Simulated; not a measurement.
# InRh (Pm-3m): single point with PBE

Aim: the single point of InRh with PBE.

All numbers are computed with an electronic-structure code; they aren't measurements. Logs are shortened: lines on timing, memory, paths and dates and some standing lists are left out, and cuts for length are marked.

## Step 1: The structure

It takes space group Pm-3m (No. 221, cubic). Conventional cell: a = 3.196 Å, b = 3.196 Å, c = 3.196 Å, α = 90.00°, β = 90.00°, γ = 90.00°. Around In (site symmetry m-3m) lie 8 Rh at 2.77 Å. Rh (site symmetry m-3m) has 8 In at 2.77 Å as nearest neighbours.

## Step 2: Single point, PBE

Input file input.yaml:

```yaml
crystal:
  lattice:
    - [3.196, 0.0, 0.0]
    - [0.0, 3.196, 0.0]
    - [0.0, 0.0, 3.196]
  atoms:
    - { symbol: In, position: [0.5, 0.5, 0.5] }
    - { symbol: Rh, position: [0.0, 0.0, 0.0] }
hamiltonian:
  xc: pbe
  pseudopotentials: { kind: paw }
kpoints:
  mp_grid: { grid: [8, 8, 8] }
scf:
  occupations: { method: gaussian, width: 0.012 }
output:
  forces: true
  stress: true
  eigenvalues: true
  write_density: true
  write_potential: true
  elf: true
  volumetric_format: npy
```

Potentials or basis: built-in PAW.

Started as:

```console
$ dft run input.yaml --threads 2 --pin off --max-ram 5632MiB --backend cpu --events-out ev --progress --plain --runs-dir out
```

Standard output:

```text
Warning: RAYON_NUM_THREADS=2 ignored (pool sized by the plan → 2); use --threads N
Engine: dft, x86_64-unknown-linux-gnu
Pseudopotentials: kind: paw
Pseudopotential: In, paw, valence charge 13, recommended cutoff 420 eV (normal), In.paw
Pseudopotential: Rh, paw, valence charge 17, recommended cutoff 420 eV (normal), Rh.paw
Functional definition: PBE
  parameter kappa = 0.804
  parameter beta = 0.06672455060314922
  exchange = pbe_x(kappa = kappa, mu = beta*pi^2/3)
  correlation = pbe_c(beta = beta)
Crystal: 2 atoms, lattice volume = 32.645 Å³
Basis set: ecut = 420 eV, 619 PW (Γ), exchange–correlation on 48×48×48 points (8 copies of the dense FFT grid, shifted against one another)
Bands: 19, of which v1, the nominal top of the filled ones, is band 15 counted from 1 (14 counted from 0)
Symmetry: 48 space group operations
Space group: Pm-3m (ITA 221), of the structure as read, at distance tolerance 3.2e-5 Å
k-points: 35 of 512
Non-local potential: In, projectors of the file, l = 0: 2, l = 1: 2, l = 2: 2, l = 3: 2
Non-local potential: Rh, projectors of the file, l = 0: 3, l = 1: 2, l = 2: 2, l = 3: 1
PAW form: soft (Blöchl's): semilocal exchange-correlation on the pseudo side does not see the compensation charge
PAW one-centre angular grid: In, 590 points (default); XC on 64 Gauss nodes
PAW one-centre angular grid: Rh, 590 points (default); XC on 64 Gauss nodes
Initial density: superposition of atomic densities (neutral atoms: chi_scale 0, normalization atom), corrected by the library's trained network
Initial wavefunctions: pseudopotential atomic-orbital guess
Functional: x = pbe(κ = 0.804, μ = 0.2195149727645171), c = pbe(β = 0.06672455060314922)
SCF iter   1: F=—  HF=-12001.506289 eV  |F-HF|=—  |Δ(HF+E_count)|=         —  Δρ=1.54e-3  dr2=5.49e-4  ethr=1.77e-3  ⟨swp⟩=5.2  Hψ=2997  notcnv=0
preconditioner: auto → none  [insulator: Δε(μ)=0.048 eV  Ē_g=13.746 eV  σ=0.012 eV  W_gap=1.00  n_scr=6 (ndim 8)  ℏωp=30.5 eV  f_vac=0.000  D(μ)=0.11/eV (n_scr^D=0)  ε∞_Penn≈5.9]
SCF iter   2: F=—  HF=-12001.506915 eV  |F-HF|=—  |Δ(HF+E_count)|=   6.26e-4  Δρ=6.31e-4  dr2=4.17e-5  ethr=1.83e-6  ⟨swp⟩=3.2  Hψ=1723  notcnv=0  defer=5
SCF iter   3: F=—  HF=-12001.506980 eV  |F-HF|=—  |Δ(HF+E_count)|=   6.53e-5  Δρ=1.84e-4  dr2=2.47e-6  ethr=1.39e-7  ⟨swp⟩=2.1  Hψ=872  notcnv=0  defer=5
SCF iter   4: F=—  HF=-12001.506987 eV  |F-HF|=—  |Δ(HF+E_count)|=   7.22e-6  Δρ=3.10e-5  dr2=1.45e-7  ethr=8.23e-9  ⟨swp⟩=2.0  Hψ=1039  notcnv=0  defer=5
iter 5 did not close the SCF: its close was put off for the readings that it lacked (scf_convergence_deferred on its scf_iter line)
SCF iter   5: F=-12001.506987 eV  HF=-12001.506987 eV  |F-HF|=2.07e-9  |Δ(HF+E_count)|=   5.20e-8  Δρ=6.94e-6  dr2=7.19e-9  ethr=4.85e-10  ⟨swp⟩=2.0  Hψ=944  notcnv=0  defer=5
SCF iter   6: F=-12001.506987 eV  HF=-12001.506987 eV  |F-HF|=2.55e-11  |Δ(HF+E_count)|=   4.78e-9  Δρ=6.17e-7  dr2=3.52e-11  ethr=2.40e-11  ⟨swp⟩=5.6  Hψ=3466  notcnv=0
SCF 1 converged in 6 iterations: F = -12001.506987 eV  dr2 = 3.52e-11
SCF converged after 6 iterations
Free energy (F): -12001.506987 eV
Harris-Foulkes:  -12001.506987 eV  (|F-HF|=2.55e-11)
Internal energy: -12001.506978 eV  (E = F + TS)
E sigma→0 (E₀):  -12001.506983 eV
Entropy (-TS):   -0.000010 eV (-0.005 meV/atom)
Fermi energy:    18.241449 eV
--- Per-component energies (eV) ---
  E_band       = -73.008600
  E_kinetic    = 823.370253
  E_local      = -2618.888424  (includes V_loc(G=0)·N_el)
  E_nonlocal   = 725.334254
  E_hartree    = 978.561274
  E_xc         = -438.587219
  E_vxc        = -379.926058  (∫ρ·V_xc dr)
  E_paw        = -7745.371851  (= ΣΔE_a)
  E_vpaw       = -580.022082  (= ΣTr[D̂ρ^β])
  E_aug_tail   = 0.000900  (compensation charges beyond the density's cutoff)
  E_ewald      = -3725.926164
  E_smearing   = -0.000010  (= −TS)
  E_closure    = 0.000000  (closes the sum)
  Σ components = -12001.506987   (vs F -12001.506987, Δ=0.00e0)
--- Forces (eV/Å), atoms counted from 1 ---
  atom   1  In     0.00000000     0.00000000    -0.00000000
  atom   2  Rh    -0.00000000     0.00000000    -0.00000000
  max |Σ_I F_I| component: 5.00e-30 eV/Å
--- Stress (GPa, compression-positive) ---
        6.282265       0.000000       0.000000
        0.000000       6.282265       0.000000
        0.000000       0.000000       6.282265
  P = ⅓ Tr σ = 6.2823 GPa (62.823 kbar)
--- Band table (eV; the first three rows and the last of 35) ---
  k-point 0: bands = ["-59.9472", "-27.8695", "-27.8695", "-27.8695", "3.2000", "3.2000", "3.7033", "3.7033", "3.7033", "7.7729", "14.8328", "14.8328", "16.9919", "16.9919", "16.9919", "22.8296", "22.8296", "22.8296", "29.2374"]
  k-point 1: bands = ["-59.9466", "-27.8795", "-27.8689", "-27.8689", "3.2117", "3.2634", "3.6855", "3.6855", "3.7096", "8.0406", "14.8317", "14.8599", "16.7222", "16.7222", "16.9751", "21.4536", "23.4270", "23.4270", "29.4992"]
  k-point 2: bands = ["-59.9452", "-27.9035", "-27.8672", "-27.8672", "3.2400", "3.4158", "3.6427", "3.6427", "3.7247", "8.8354", "14.6717", "14.8290", "16.1883", "16.1883", "16.9347", "19.4047", "24.9436", "24.9436", "29.0923"]
  k-point 34: bands = ["-59.9361", "-27.9239", "-27.9239", "-27.9239", "3.3859", "3.3859", "3.3859", "3.9689", "3.9689", "13.4383", "13.4383", "13.4383", "17.7619", "17.7619", "18.5391", "22.5203", "22.5203", "22.5203", "23.9062"]
```

Wall time 2.3 s (2 threads of Intel Xeon at 2.50GHz (Skylake/Cascade Lake), shared host); peak memory 0.34 GiB.

What came out:

* Free energy: -12001.5070 eV
* Pressure: 6.3 GPa
